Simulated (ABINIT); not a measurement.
Crystal: NiPt.

```xyz
2
Lattice="2.7099 0.0000 0.0000 0.0000 2.7099 0.0000 0.0000 0.0000 3.5783" Properties=species:S:1:pos:R:3 pbc="T T T"
Pt    0.0000    0.0000    0.0000
Ni    1.3550    1.3550    1.7892
```

The cell comes from a database or a generator and needn't be the stable form of this composition.

* Program: ABINIT 10.8.3 (patched build)
* Task: relaxation of cell and atoms
* Functional: LDA
* Potentials or basis: PseudoDojo NC SR LDA v0.4.1 standard
* Cutoff: 1333 eV
* k mesh: 8 × 8 × 6
* Occupations: fermi-dirac, width 0.05 eV
* Spin: collinear spin, ferromagnetic start
* Starting moments: [0.0, 1.0] μB

At the start: pressure -12.1 GPa; volume 13.14 Å³/atom.

**Question.** How do energy, volume and symmetry change on relaxing?

**Answer.** Over 9 steps the energy falls by 26.7 meV/atom and the volume is 12.41 Å³/atom (-5.6 %); space group P4/mmm (No. 123, to 0.05 Å); moment 0.00 μB per cell.

The path:
| step | energy change (eV) | largest force (eV/Å) | pressure (GPa) | volume (Å³) |
| --- | --- | --- | --- | --- |
| 1 | 0.0000 | 0.0000 | -12.09 | 26.28 |
| 2 | -0.0425 | 0.0000 | -5.08 | 25.32 |
| 3 | -0.0500 | 0.0000 | 2.22 | 24.65 |
| 4 | -0.0517 | 0.0000 | 0.18 | 24.82 |
| 5 | -0.0523 | 0.0000 | -0.23 | 24.85 |
| 6 | -0.0533 | 0.0000 | -0.40 | 24.86 |
| 7 | -0.0533 | 0.0000 | -0.13 | 24.83 |
| 8 | -0.0533 | 0.0000 | -0.01 | 24.82 |
| 9 | -0.0533 | 0.0000 | 0.00 | 24.82 |

Final structure:
```yaml
crystal:
  lattice:
    - [2.67649, 0.00000, 0.00000]
    - [0.00000, 2.67649, 0.00000]
    - [0.00000, 0.00000, 3.46453]
  atoms:
    - { symbol: Pt, position: [0.00000, 0.00000, 0.00000] }
    - { symbol: Ni, position: [0.50000, 0.50000, 0.50000] }
```

Caveat: small starting moments can end in a higher magnetic state in this program.

Time and hardware: the LDA cell relaxation behind this (2 atoms in its input) needed 22 min on 4 MPI ranks of Intel Xeon Platinum 8259CL (Skylake/Cascade Lake). The command was `mpirun --bind-to none -np 4 abinit run.abi > log 2>&1`. The host was shared with other jobs, which can slow a run.
